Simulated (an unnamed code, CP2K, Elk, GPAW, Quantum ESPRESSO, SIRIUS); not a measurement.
AlPt: bulk modulus by level of theory

It takes space group Pm-3m (No. 221, cubic). Conventional cell: a = 3.092 Å, b = 3.092 Å, c = 3.092 Å, α = 90.00°, β = 90.00°, γ = 90.00°. Pt (site symmetry m-3m) is surrounded by 8 Al at 2.68 Å. Around Al (site symmetry m-3m) lie 8 Pt at 2.68 Å.

Measurements of this composition are mostly on another form, of space group No. 198.

| rung | level | program and potentials | cutoff (eV) | k mesh | smearing | core time | chip | bulk modulus (GPa) | notes |
| --- | --- | --- | --- | --- | --- | --- | --- | --- | --- |
| GGA | PBEsol | unnamed code, all-electron LAPW, scalar-relativistic | - | 9 × 9 × 9 | fermi-dirac 0.05 | 58 s | AMD EPYC 7R43 Zen 3 | 201.8 | - |
| LDA | LDA | Quantum ESPRESSO, GBRV 1.5 LDA | 612 | 9 × 9 × 9 | fermi-dirac 0.05 | - | Arm Neoverse V2 | 214.1 | - |
| GGA | PBEsol | Quantum ESPRESSO, GBRV 1.5 PBEsol | 612 | 9 × 9 × 9 | fermi-dirac 0.05 | - | Arm Neoverse V2 | 203.1 | - |
| LDA | LDA | GPAW, the program's PAW data sets (release 1.2.1) made for this functional | 600 | 9 × 9 × 9 | fermi-dirac 0.05 | - | Arm Neoverse V2 | 212.2 | - |
| GGA | PBEsol | GPAW, PAW data sets generated for this functional | 600 | 9 × 9 × 9 | fermi-dirac 0.05 | - | Arm Neoverse V2 | 200.8 | - |
| GGA | PBEsol | SIRIUS, PseudoDojo 0.4.1 PBEsol standard (scalar relativistic) | 1152 | 9 × 9 × 9 | fermi-dirac 0.05 | - | Arm Neoverse V1 | 203.3 | - |
| meta-GGA | r2SCAN | CP2K, POTENTIAL_UZH Pt GTH-SCAN-q18, Al GTH-SCAN-q3; TZVP-MOLOPT-SCAN-GTH basis | - | 9 × 9 × 9 | fermi-dirac 0.1 | - | AMD EPYC 9R45 Zen 5 | 198.4 | atomic basis |
| GGA | PBEsol | Elk, all-electron APW+lo, large basis | - | 9 × 9 × 9 | fermi-dirac 0.05 | - | Intel Xeon Platinum 8259CL Skylake/Cascade Lake | 201.8 | - |
| LDA | LDA | Elk, all-electron APW+lo, large basis | - | 9 × 9 × 9 | fermi-dirac 0.05 | - | Arm Neoverse V1 | 213.3 | - |

Times are single runs on shared hosts, so they are rough; meshes, cutoffs and the tasks' sizes weigh on the time. Task: equation of state. All rows: no spin polarisation. Smearing widths are in eV. For a metal such meshes aren't converged. Meshes are those of the run's cell of 2 atoms unless a note names another. Runs on faulty files, with rough fits or with known faults for this quantity aren't shown. PBE isn't shown for this crystal. No row holds spin-orbit coupling.

By rung: LDA 212.2 to 214.1; GGA 200.8 to 203.3; meta-GGA in atomic bases 198.4 (GPa).

Quantum ESPRESSO was version 7.5.
